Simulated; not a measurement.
Rough cost of magnetic runs on GdPd (Cmcm), 2 threads of Arm Neoverse V1, on a shared host.

```
Gd Pd
1.0
     1.86800   -5.27500    0.00000
     1.86800    5.27500    0.00000
     0.00000    0.00000    4.54800
Gd Pd
2 2
Direct
  0.86000 0.14000 0.25000
  0.14000 0.86000 0.75000
  0.58500 0.41500 0.25000
  0.41500 0.58500 0.75000
```

```csv
run,"functional, mesh",k points solved,bands,iterations,wall time (s),peak memory (GiB)
PAW: parallel moments,"PBE, 8×8×7",84,52,13,40,0.8
LAPW: parallel moments,"PBE, 8×8×7",84,83,14,220,1.8
PAW: start Gd1↑ Gd2↓,"PBE, 8×8×7",84,52,13,82,0.79
PAW: no spin polarisation,"PBE, 8×8×7",84,48,38,160,1.2
LAPW: start Gd1↑ Gd2↓,"PBE, 8×8×7",84,83,14,450,1.8
```

Problem. Roughly how much dearer is an iteration by LAPW than by PAW among the runs with the first row's mesh and spin treatment (collinear)?

Solution. About 5 times (medians of wall time over iterations; times from a shared host are rough).

Runs with the default search for lower states can spend part of their time in further cycles.
